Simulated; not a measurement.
CaCo2As2:

```
CELL_PARAMETERS angstrom
-2.00436 2.00436 5.04701
2.00436 -2.00436 5.04701
2.00436 2.00436 -5.04701
ATOMIC_POSITIONS crystal
As 0.63652 0.63652 0.00000
As 0.36348 0.36348 0.00000
Co 0.25000 0.75000 0.50000
Co 0.75000 0.25000 0.50000
Ca 0.00000 0.00000 0.00000
```

The cell is a database's computed one.

Base run:

| Property | Result |
| --- | --- |
| Program | unnamed code |
| Functional | r2SCAN |
| Potentials or basis | built-in PAW |
| Cutoff | 500 eV |
| Density cutoff | 2000 eV |
| k mesh | 7 × 7 × 7 |
| Occupations | fermi-dirac, width 0.05 eV |
| Spin | collinear spin, antiferromagnetic start |
| Starting moments | [0.0, 0.0, 2.0, -2.0, 0.0] μB |
| Hubbard terms | Co d U = 2 eV |

Its results: band gap on the k mesh none (metal or under the smearing width); pressure 10.7 GPa; net moment 0.00 μB per cell; site moments As +0.00; Co +1.55, -1.55; Ca -0.00 μB; largest force 1.765 eV/Å.

Q: The run is repeated on the same cell with these changes: hubbard terms from Co d U = 2 eV to none; hubbard projectors from ortho-atomic (the default) to none. What comes out?

A: Band gap on the k mesh none (metal or under the smearing width); pressure 0.0 GPa; net moment 1.61 μB per cell; site moments As +0.00; Co +0.84; Ca +0.00 μB; largest force 0.018 eV/Å.

Caveats: the magnetic or orbital state may not be the lowest; the PAW data sets come from PBE, with cores solved anew for the run's functional, which leaves a small shift of forces and pressure; the density of states is complete only up to the lowest level of the last band computed; the U is typed as a test and isn't derived for this compound (some runs); forces of over 1 eV/Å show positions far from the minimum, so gaps and moduli don't describe the material at rest (some runs).

Not every run made on this cell is shown here.

Of two timed runs behind this (inputs of 5 atoms), the shorter needed 8.5 min of wall time and the longer 12 min, on 2 threads of Arm Neoverse V2. Launch command: `dft run input.yaml --threads 2 --pin off --max-ram 5632MiB --backend cpu --events-out ev --progress --plain --runs-dir out`. The hosts were shared, and the program was a development build.
